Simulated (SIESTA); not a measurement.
Runs of SIESTA 5.4.2 on TaAu. The cell holds a slab with vacuum, 6 atoms: a = 2.914 Å, b = 2.914 Å, c = 25.247 Å, α = 90.00°, β = 90.00°, γ = 90.00°. 

| potentials or basis | gap on the mesh (eV) | largest force (eV/Å) |
| --- | --- | --- |
| PseudoDojo 0.4 stringent (PBE files), DZP (energy shift 0.003 Ry; two zetas on semicore shells) | none | 0.63 |
| PseudoDojo 0.5 standard (PBE files), DZP (energy shift 0.003 Ry; two zetas on semicore shells) | none | 0.72 |
| SPMS 1.0 (PBE files) or PseudoDojo by element, DZP (energy shift 0.003 Ry; two zetas on semicore shells) | none | 0.57 |
| unnamed code (PBE files), DZP (energy shift 0.003 Ry; two zetas on semicore shells) | none | (a) |
| SG15 1.2 (PBE files) or PseudoDojo by element, DZP (energy shift 0.003 Ry; two zetas on semicore shells) | none | 0.63 |
| PseudoDojo 0.4 standard (PBE files), DZP (energy shift 0.003 Ry; two zetas on semicore shells) | none | 0.72 |

Alike in all rows: task band structure; level PBE; no spin polarisation; cell as given; k mesh 9 × 9 × 1; smearing fermi-dirac 0.05 eV; grid cutoff 800 Ry; energy shift 0.003 Ry.

Q: Estimate the missing entries.

A: (a) 0.68.

Caveats: spin-orbit coupling is left out, which moves the levels of the heavy elements; the basis of atomic orbitals isn't converged, which shifts pressures, moduli and gaps; the valence orbitals were made in a potential fitted to the semicore shell under them, which widens gaps by tenths of an eV or more (some runs).

A k mesh can miss the band edges, and the runs leave out spin-orbit coupling on Au, Ta.

A gap of «none» marks a metal or a gap under the smearing width.

The runs don't all hold the same shells in valence.

Timing: 6 timed runs behind this (PBE band structure; inputs of 6 atoms) took 1.9 to 3.7 min of wall time each (median 2.6 min), on one thread of Arm Neoverse V2. Launch command of the longest: `siesta < TaAu.fdf > TaAu.out 2>&1`. The hosts were shared with other jobs.
